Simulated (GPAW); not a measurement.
Runs of GPAW 26.7.0 on Li3ClO. It takes space group Pm-3m (No. 221, cubic). Conventional cell: a = 3.908 Å, b = 3.908 Å, c = 3.908 Å, α = 90.00°, β = 90.00°, γ = 90.00°. Cl (site symmetry m-3m) is surrounded by 12 Li at 2.76 Å. O (site symmetry m-3m) has 6 Li at 1.95 Å as nearest neighbours. Li (site symmetry 4/mmm) is surrounded by 2 O at 1.95 Å. The cell comes from a database or a generator and needn't be the stable form of this composition.

```tsv
task	level	potentials or basis	cell	k mesh	band path	band points	gap on the mesh (eV)	pressure (GPa)
single point	TB-mBJ	GPAW PAW data sets for LDA (gpaw-data 1.2.1), pw	as given	8 × 8 × 8	-	-	6.91	-
single point	PBE	GPAW PAW data sets (gpaw-data 1.2.1), pw	as given	7 × 7 × 7	-	-	4.76	(a)
single point	PBE	GPAW PAW data sets (gpaw-data 1.2.1), pw	atoms moved at random, drawn with an rms of 0.05 Å	7 × 7 × 7	-	-	4.76	0.4
band structure	r2SCAN	GPAW PAW data sets (gpaw-data 1.2.1), pw	as given	7 × 7 × 7	GXMGRX,MR	60	5.49	-1.3
```

Alike in all rows: no spin polarisation; cutoff (eV) 800; smearing fermi-dirac 0.05 eV.

Problem. Fill in the values left out.

Solution. (a) 0.3.

Caveats: the PAW data sets were made with another functional, which shifts forces and pressure a little (some runs); an odd mesh through Γ misses points on the zone boundary, where band edges often lie (some runs); a model potential gives levels but no total energy (some runs).

Wall times with 5 atoms in the input: PBE single point (2 runs), 22 s to 2.7 min each; TB-mBJ single point, 2.2 min; r2SCAN band structure, 2.8 min. They ran on one thread of Arm Neoverse V2. The times give a sense of scale, and aren't a controlled comparison. The hosts were shared with other jobs, which can slow a run.
